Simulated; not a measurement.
The system is BaHCl.

```
Ba Cl H
1.0
     4.40800    0.00000    0.00000
     0.00000    4.40800    0.00000
     0.00000    0.00000    7.20200
Ba Cl H
2 2 2
Direct
  0.50000 0.00000 0.78500
  0.00000 0.50000 0.21500
  0.50000 0.00000 0.35000
  0.00000 0.50000 0.65000
  0.50000 0.50000 0.00000
  0.00000 0.00000 0.00000
```

| Property | Result |
| --- | --- |
| Program | unnamed code |
| Task | relaxation of cell and atoms |
| Functional | LDA |
| Potentials or basis | built-in PAW |
| Cutoff | 420 eV (not typed: the program's choice for these potentials) |
| k mesh | 6 × 6 × 4 |
| Occupations | fermi-dirac, width 0.05 eV |
| Spin | no spin polarisation |

At the start: volume 23.32 Å³/atom.

**Question.** Where does the relaxation end?

**Answer.** It ends after 6 steps and the volume is 21.31 Å³/atom (-8.6 %); space group P4/nmm (No. 129, to 0.05 Å).

Step by step:
| step | energy change (eV) | largest force (eV/Å) | volume (Å³) |
| --- | --- | --- | --- |
| 1 | 0.0000 | 0.2134 | 139.94 |
| 2 | -0.0265 | 0.8133 | 123.66 |
| 3 | -0.1156 | 0.3940 | 125.37 |
| 4 | -0.1431 | 0.0198 | 128.29 |
| 5 | -0.1435 | 0.0068 | 127.87 |
| 6 | -0.1420 | 0.0068 | 127.87 |

Final structure:
```
Ba Cl H
1.0
     4.28628    0.00000    0.00000
     0.00000    4.28628    0.00000
     0.00000    0.00000    6.95988
Ba Cl H
2 2 2
Cartesian
  2.1431 0.0000 5.5013
  0.0000 2.1431 1.4586
  2.1431 0.0000 2.3811
  0.0000 2.1431 4.5788
  2.1431 2.1431 0.0000
  0.0000 0.0000 0.0000
```

Caveat: the plane-wave basis is chosen anew once the cell has moved, so the energies of steps on either side of that aren't comparable; the PAW data sets come from PBE, with cores solved anew for the run's functional, which leaves a small shift of forces and pressure.

The LDA cell relaxation behind this (6 atoms in its input) needed 26 s (wall time) on 2 threads of Arm Neoverse V1, with a peak memory of 0.42 GiB. Launch command: `dft run input.yaml --threads 2 --pin off --max-ram 5632MiB --backend cpu --events-out ev --progress --plain --runs-dir out`. The host was shared, and the program was a development build.
